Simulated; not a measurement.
**What moves the pressure of CuCl?**

```
CELL_PARAMETERS angstrom
1.90530 1.10002 3.05433
-1.90530 1.10002 3.05433
0.00000 -2.20005 3.05433
ATOMIC_POSITIONS crystal
Cu 0.01131 0.01131 0.01131
Cl 0.75569 0.75569 0.75569
```

Atoms are numbered in the order listed.

Structure from Materials Project entry mp-22914 (possibly hypothetical), not relaxed further.

All numbers below come from DFT, r2SCAN, all-electron LAPW, scalar-relativistic.

Sampling and basis: a Γ-centred 10×10×10 k mesh, Fermi–Dirac smearing of 0.03 eV, basis error target 1 meV/atom, no spin polarisation.

In this reference run the pressure is -0.1 GPa (positive in compression). Each change below is made alone, on the same k mesh, with fractional coordinates held unless an atom is moved; x, y and z are the Cartesian axes.

(1) Order the changes by the shift of the pressure, most negative first.
A. no relativity
B. volume scaled by 1.03
C. functional pbesol
D. functional lda
E. volume scaled by 0.97

## Answers

(1) D (-5.0 GPa), C (-2.1 GPa), B (-1.6 GPa), A (+1.4 GPa), E (+1.9 GPa).

Time and hardware: 6 timed runs behind this (inputs of 2 atoms) needed 28 to 60 s of wall time each (median 42 s), on one thread (processor not recorded). Launch command of the longest: `dft run input.yaml --threads 1 --pin off --max-ram 2048MiB --backend cpu --events-out ev --progress --plain --runs-dir out`. The program was a development build.
